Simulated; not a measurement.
# CsCuO: input and output

The input, for the program (plane waves, PAW):

```yaml
crystal:
  lattice:
    - [2.97939753, 5.17088862, 0.0]
    - [2.97939753, -5.17088862, 0.0]
    - [0.0, 0.0, -5.13755412]
  atoms:
    - { symbol: O, position: [0.8739, 0.1261, 0.75] }
    - { symbol: O, position: [0.1261, 0.8739, 0.25] }
    - { symbol: Cu, position: [0.0, 0.0, 0.0] }
    - { symbol: Cu, position: [0.0, 0.0, 0.5] }
    - { symbol: Cs, position: [0.3285, 0.6715, 0.75] }
    - { symbol: Cs, position: [0.6715, 0.3285, 0.25] }
kpoints:
  mp_grid: { grid: [4, 4, 4], shift: [0, 0, 0] }
  band_path:
    path:
      - [0.0, 0.0, 0.0]
      - [0.5, -0.5, 0.0]
      - [0.66700221, -0.33299779, 0.0]
      - [0.33299779, 0.33299779, 0.0]
      - [0.0, 0.0, 0.0]
      - [0.0, 0.0, -0.5]
      - [0.33299779, 0.33299779, -0.5]
      - [0.66700221, -0.33299779, -0.5]
      - [0.5, -0.5, -0.5]
      - [0.5, -0.5, 0.0]
      - [0.0, 0.0, 0.0]
    npoints: 6
magnetization:
  spin_polarized: true
scf:
  occupations: { method: fermi_dirac }
  lower_state_search: "off"
  max_iter: 200
hamiltonian:
  pseudopotentials: { kind: paw }
  xc: pbe
  hubbard:
    projectors: all-electron-ortho-atomic
    sites: [{ species: Cu, l: d, u: 5.34, j: 0.5 }]
basis:
  ecutwfc: 420
  fft_grid_basis: typed
output:
  forces: true
  stress: true
  eigenvalues: true
  bader: true
  populations: true
  elf: true
  write_potential: true
  volumetric_format: npy
  dos:
    e_range: [-12, 8]
    de: 0.05
    projected: { site_lists: { Cs: [Cs], Cu: [Cu], O: [O] } }
checkpoint:
  read: saved_state
```

The run starts from an earlier solution of this cell. The state carries no moments; the state need not be the lowest.

Excerpt of what it printed:

```
SCF iter   1: F=—  Δρ=2.58e-3  dr2=3.88e-3  dr2_m=0.00e0  M=0.000 μB ∫|m|=0.000 μB
SCF iter   2: F=—  Δρ=1.83e-3  dr2=1.92e-3  dr2_m=0.00e0  M=0.000 μB ∫|m|=0.000 μB
SCF iter   3: F=—  Δρ=3.00e-4  dr2=4.03e-4  dr2_m=0.00e0  M=0.000 μB ∫|m|=0.000 μB
SCF iter   4: F=—  Δρ=6.82e-5  dr2=4.55e-5  dr2_m=0.00e0  M=0.000 μB ∫|m|=0.000 μB
SCF iter   5: F=—  Δρ=7.25e-5  dr2=2.23e-5  dr2_m=0.00e0  M=0.000 μB ∫|m|=0.000 μB
SCF iter   6: F=—  Δρ=1.89e-5  dr2=1.82e-6  dr2_m=0.00e0  M=0.000 μB ∫|m|=0.000 μB
SCF iter   7: F=—  Δρ=8.22e-6  dr2=3.15e-7  dr2_m=0.00e0  M=0.000 μB ∫|m|=0.000 μB
SCF iter   8: F=-25726.1607 eV  Δρ=1.08e-6  dr2=9.16e-9  dr2_m=0.00e0  M=0.000 μB ∫|m|=0.000 μB
Magnetization: 0.0000 μB (34.0000 up, 34.0000 down)
Absolute magnetization: 0.0000 μB (∫|ρ↑−ρ↓|)
Spin contamination: 0.0000 ħ² per cell (⟨S²⟩ above its minimum at these occupations)
Per-site moments (μB) at R_I (Å): [(0.0, 0.7550), (0.0, 0.7550), (0.0, 0.7550), (0.0, 0.7550), (0.0, 1.2442), (0.0, 1.2442)]
Free energy (F): -25726.1607 eV
Harris-Foulkes:  -25726.1607 eV  (|F-HF|=4.17e-8)
Internal energy: -25726.1606 eV  (E = F + TS)
E sigma→0 (E₀):  -25726.1606 eV
Entropy (-TS):    0.0000 eV (-0.014 meV/atom)
Fermi energy:    6.7524 eV
--- Per-component energies (eV) ---
  E_band       = -1207.9568
  E_kinetic    = 1234.3536
  E_local      = -15872.7466  (includes V_loc(G=0)·N_el)
  E_nonlocal   = 947.5868
  E_hartree    = 7114.2510
  E_xc         = -674.2498
  E_vxc        = -670.7320  (∫ρ·V_xc dr)
  E_hubbard    = 1.2138  (on-site DFT+U / exact-exchange correction)
  E_vhub       = -44.6195  (the Hubbard potential's part of the band-sum identity)
  E_paw        = -13782.6542  (= ΣΔE_a)
  E_vpaw       = -1030.3021  (= ΣTr[D̂ρ^β])
  E_aug_tail   = 0.0051  (compensation charges beyond the density's cutoff)
  E_ewald      = -4693.9202
  E_smearing   =  0.0000  (= −TS)
--- Stress (GPa, compression-positive) ---
        0.8279       0.0000       0.0000
        0.0000       1.8409       0.0000
        0.0000       0.0000       1.4290
  P = ⅓ Tr σ = 1.3659 GPa (13.659 kbar)
--- Bader charges: 6 sites ---
  site symbol  charge [e]  shift [e]    m [muB]
     0      O     -1.1477     0.0056     0.0000
     1      O     -1.1477     0.0056     0.0000
     2     Cu      0.3522     0.0056     0.0000
     3     Cu      0.3522     0.0056     0.0000
     4     Cs      0.7955     0.0000     0.0000
     5     Cs      0.7955     0.0000     0.0000
```

Origin: a database entry at a rescaled volume. Caveats: the input typed no starting moments.

Cost: the run behind this (6 atoms in its input) took 67 s (wall time) on one thread (processor not recorded). The program was a development build.
